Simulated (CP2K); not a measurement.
## AlP in CP2K: the effect of dispersion

AlP:

```
CELL_PARAMETERS angstrom
3.85444 0.00000 0.00000
1.92722 3.33804 0.00000
1.92722 1.11268 3.14714
ATOMIC_POSITIONS crystal
P 0.75000 0.75000 0.75000
Al 0.00000 0.00000 0.00000
```

Alike in all runs:

| Property | Result |
| --- | --- |
| Program | CP2K 2026.2 |
| Task | single point |
| Functional | RPBE |
| Potentials or basis | POTENTIAL_UZH P GTH-PBE-q5, Al GTH-PBE-q3; TZVP-MOLOPT-PBE-GTH basis |
| Density cutoff | 6123 eV |
| k mesh | 8 × 8 × 8 |
| Occupations | fermi-dirac, width 0.05 eV |
| Spin | no spin polarisation |

```csv
dispersion,pressure (GPa)
none,3.2
D3,?
D3(BJ),-7.5
D4,-2.6
D3(BJ)+ATM,-7.3
```

Problem. What does the run with dispersion D3 give?

Solution. Pressure 0.3 GPa.

Caveats: the potentials were made for another functional, which shifts forces and pressure; the basis of atomic orbitals isn't converged, which shifts pressures, moduli and gaps.

Cost: 5 timed runs behind this (inputs of 2 atoms) needed 23 to 34 s of wall time each (median 23 s), on one thread of Intel Xeon 6975P-C (Granite Rapids). Of these: RPBE+D4 single point, 23 s; RPBE+D3 single point, 25 s. Each time covers all that its run computed. The hosts were shared with other jobs.
